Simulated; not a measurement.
**Pb across functionals**

```
Pb
1.0
     3.03861   -1.75032    0.00000
     3.03861    1.75032    0.00000
    -2.11546    0.00000    6.09522
Pb
2
Cartesian
  -0.0230 0.0000 1.6683
  3.9848 0.0000 4.4269
```

Atom numbers follow the list: Pb1, Pb2.

Conventional cell: a = 6.077 Å, b = 3.501 Å, c = 6.452 Å, α = 90.00°, β = 109.14°, γ = 90.00°. Pb (atom 1) is surrounded by 10 Pb at 3.34 to 3.51 Å.

The cell is the one relaxed in the Materials Project (mp-1057273), not relaxed further here; entries there can be hypothetical.

No spin–orbit coupling, which matters for the heavy atoms here.

One fixed cell is solved with several functionals by all-electron LAPW, scalar-relativistically. A positive pressure means that the functional wants a larger cell.

Settings: a Γ-centred 11×11×6 k mesh, Fermi–Dirac smearing of 0.08 eV, basis error target 0.5 meV/atom, no spin polarisation.

(1) Order the settings by the pressure that they give at this fixed cell, lowest first.
A. PBEsol
B. r²SCAN
C. LDA
D. PBE

Answers

(1) C (-3.01 GPa), A (-1.60 GPa), B (-0.22 GPa), D (0.98 GPa).

Cost: 4 timed runs behind this (inputs of 2 atoms) took 79 s to 2.8 min of wall time each, on one thread (processor not recorded). The program was a development build.
